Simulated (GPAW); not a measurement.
Crystal: CuI (Marshite).

```
I Cu
1.0
     0.00000    3.03150    3.03150
     3.03150    0.00000    3.03150
     3.03150    3.03150    0.00000
I Cu
1 1
Direct
  0.00000 0.00000 0.00000
  0.75000 0.75000 0.75000
```

```yaml
Program: GPAW 26.7.0
Task: relaxation of cell and atoms
Functional: PBE
Dispersion: D4
Potentials_or_basis: GPAW PAW data sets (gpaw-data 1.2.1)
Cutoff: 600 eV
Basis: pw
k_mesh: 8 × 8 × 8
Occupations: fermi-dirac, width 0.05 eV
Spin: no spin polarisation
```

At the start: pressure -1.4 GPa; volume 27.86 Å³/atom.

Where does the relaxation end?

Over 5 steps the energy falls by 3.5 meV/atom and the volume is 27.03 Å³/atom (-3.0 %); space group F-43m (No. 216, to 0.05 Å).

The path:
| step | energy change (eV) | largest force (eV/Å) | pressure (GPa) | volume (Å³) |
| --- | --- | --- | --- | --- |
| 1 | 0.0000 | 0.0000 | -1.37 | 55.72 |
| 2 | -0.0015 | 0.0000 | -1.23 | 55.52 |
| 3 | -0.0040 | 0.0000 | -0.95 | 55.15 |
| 4 | -0.0061 | 0.0000 | -0.56 | 54.64 |
| 5 | -0.0071 | 0.0000 | -0.08 | 54.06 |

Final structure:
```xyz
2
Lattice="0.0000 3.0011 3.0011 3.0011 0.0000 3.0011 3.0011 3.0011 0.0000" Properties=species:S:1:pos:R:3 pbc="T T T"
I     0.0000    0.0000    0.0000
Cu    4.5017    4.5017    4.5017
```

Caveat: with this Cu data set, volumes or pressures lay over 1.5 % or 2 GPa off other programs in two to four cells of ten; the real-space grid changes only in steps as the cell moves.

Run time: the PBE+D4 cell relaxation behind this (2 atoms in its input) took 2.7 min of wall time on one thread of Arm Neoverse V1. The host was shared with other jobs.
